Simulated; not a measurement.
Which state of Fe$_{3}$Si comes out lowest in this cell?

System: Fe$_{3}$Si, a measured crystal structure (space group Fm-3m); the cell holds 4 atoms. The computed pressure is over 10 GPa in size, so the cell is far from the computed equilibrium volume. Source: COD entry 9015475; it may be a high-temperature, high-pressure or metastable form.

```
CELL_PARAMETERS angstrom
0.00000 2.83100 2.83100
2.83100 0.00000 2.83100
2.83100 2.83100 0.00000
ATOMIC_POSITIONS crystal
Fe 0.50000 0.50000 0.50000
Fe 0.25000 0.25000 0.25000
Fe 0.75000 0.75000 0.75000
Si 0.00000 0.00000 0.00000
```

Site labels below count the atoms in this order, from 1.

Method: DFT, PBEsol, PAW, plane waves, scalar-relativistic (development build ahead of 0.2.0).

| Setting | Value |
| --- | --- |
| Plane-wave cutoff | 420 eV |
| k-point mesh | 8×8×8 (Γ-centred) |
| Occupations | Fermi–Dirac smearing, 0.1 eV |
| Valence electrons | 52 |

The total moment includes the space between the atomic spheres.

Only collinear orders within this cell were tried; the true ground state may need a larger cell.

Task: The cell was converged 14 times from various starts and settings. Describe the lowest state found.

Result: Ferromagnetic, site moments Fe1 2.54, Fe2 1.33, Fe3 1.33 μB, total 5.06 μB per cell, no gap on the k-mesh.

Task: How much higher is the free energy without spin polarisation?

Result: 236 meV/atom (0.94 eV per cell); the unpolarised solution has no gap on the mesh and a pressure of -22.6 GPa against -14.6 GPa.

Of two timed runs behind this (inputs of 4 atoms), the shorter needed 1.4 s of wall time and the longer 4 s, on 2 threads of AMD EPYC 7B13 (Zen 3). Launch command: `dft run input.yaml --threads 2 --pin off --max-ram 5120MiB --backend cpu --events-out ev --progress --plain --runs-dir out`. The hosts were shared with other jobs, which can slow a run.
